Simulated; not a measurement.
**Lattice vibrations of TiAl2 at Γ**

Theory: DFT PBE, scalar-relativistic, plane waves, PAW. Settings: 420 eV plane-wave cutoff, Γ-centred 10×10×10 mesh, Fermi-Dirac smearing of 0.15 eV. No spin polarisation. Phonons by linear response, acoustic sum rule imposed.

The cell, relaxed at this level:
```
Ti Al
1.0
     1.96961   -6.08089    0.00000
     1.96961    6.08089    0.00000
     0.00000    0.00000    4.00393
Ti Al
2 4
Direct
  0.65610 0.34390 0.00000
  0.34390 0.65610 0.00000
  0.00000 0.00000 0.00000
  0.82710 0.17290 0.50000
  0.17290 0.82710 0.50000
  0.50000 0.50000 0.50000
```

It was relaxed at this level from a cell as deposited in COD. In a metal, frequencies depend on the k mesh and the smearing, soft modes most.

Optical modes at Γ:
```csv
frequency (cm⁻¹),degeneracy
213,1
226,1
228,1
235,1
237,1
249,1
274,1
284,1
299,1
299,1
306,1
322,1
329,1
346,1
346,1
```

All 15 optical modes at Γ are real: no displacement of atoms at fixed cell lowers the energy to second order. Strains and modes at other wave vectors aren't tested by this run.

Run time: the PBE phonon run behind this took 12 min of wall time on one thread of Arm Neoverse V1, with a peak memory of 1.8 GiB. The command was `dft run input.yaml --threads 1 --pin off --max-ram 2560MiB --backend cpu --events-out ev --progress --plain --runs-dir out`. The host was shared with other jobs. The program was a development build.
